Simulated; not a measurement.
## WO₃: holes, doping and thermopower

Plane-wave DFT, PBE, scalar-relativistic PAW potentials, cutoff 420 eV, no spin-orbit coupling; no spin polarisation. WO₃ in space group Pm-3m, which needn't be the usual phase of this composition. Boltzmann transport at 300 K in rigid bands with one relaxation time, bands interpolated from the k mesh 8×8×8; values are means over x, y, z.

| holes (cm⁻³) | size of S (μV/K) | σ/τ (Ω⁻¹ m⁻¹ s⁻¹) |
| --- | --- | --- |
| 10^18 | 770.6 | 1.39e+16 |
| 10^19 | ? | 1.39e+17 |
| 10^20 | 373.9 | 1.39e+18 |
| 10^21 | 176.8 | 1.38e+19 |

Task: Take the lowest doping as non-degenerate: get the effective density of states and the masses, and predict the missing S.

Result: For parabolic bands and one τ, |S| = (k_B/e)(5/2 − η) with k_B/e = 86.17 μV/K and n = N e^η. The first row gives η = -6.44, N = 62.82×10¹⁹ cm⁻³ and, from N = 2.509×10¹⁹ cm⁻³ × m_d^(3/2), a density-of-states mass of 8.56 mₑ (all valleys and bands together). σ/τ = ne²/m_c gives a conductivity mass of 2.03 mₑ; m_d is 4.2 times m_c, the sign of several valleys, several bands or anisotropy. A decade of doping costs (k_B/e) ln 10 = 198.4 μV/K, which predicts 572 μV/K; the run gave 572.2. The gas is still far from degenerate, so the rule holds. At 10^21 cm⁻³ the rule would give 175 μV/K against 176.8. Scattering that depends on energy changes the 5/2, and whether such doping can be reached wasn't computed.

Spin-orbit coupling, left out, matters for bands of heavy elements.

Cost: about 2.3 core-minutes for the runs cited, on Intel Xeon Platinum 8259CL (Skylake/Cascade Lake) (shared hosts).